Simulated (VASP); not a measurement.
Here is a VASP 6.6.1 calculation.

Contents of INCAR:

```
SYSTEM = NbH2
  PREC = Accurate
  ENCUT = 520
  EDIFF = 1E-7
  ISMEAR = 0
  SIGMA = 0.1
  LREAL = .False.
  LASPH = .True.
  NELM = 60
  ALGO = Normal
  ISIF = 2
  LWAVE = .False.
  LCHARG = .False.
  GGA = PE
  IVDW = 12
  NBANDS = 14
```

The input KPOINTS:

```
Automatic mesh
0
Gamma
  16 16 16
  0 0 0
```

File POSCAR:

```
NbH2
1.0
    0.0000000000      2.2526905535      2.2526905535
    2.2526905535      0.0000000000      2.2526905535
    2.2526905535      2.2526905535      0.0000000000
Nb H
1 2
Direct
    0.0000000000      0.0000000000      0.0000000000
    0.2500000000      0.2500000000      0.2500000000
    0.7500000000      0.7500000000      0.7500000000
```

Potentials or basis: VASP PAW PBE potentials, release 64 (Nb_sv, H).

Launch:

```bash
$ cat potpaw_PBE.64/Nb_sv/POTCAR potpaw_PBE.64/H/POTCAR > POTCAR
$ mpirun -np 1 vasp_std > vasp.out
```

Task: What does it give for the band gap on the k mesh?

Result: None (metal or under the smearing width).

Task: Predict the pressure.

Result: -0.5 GPa.

Task: Predict the dispersion energy per atom.

Result: -0.316 eV.

Caveat: pairwise dispersion overbinds metals, which lowers pressure and volume.

The PBE+D3(BJ) single point behind this (3 atoms in its input) took 15 s of wall time on one MPI rank of Intel Xeon 6975P-C (Granite Rapids). The host was shared with other jobs.
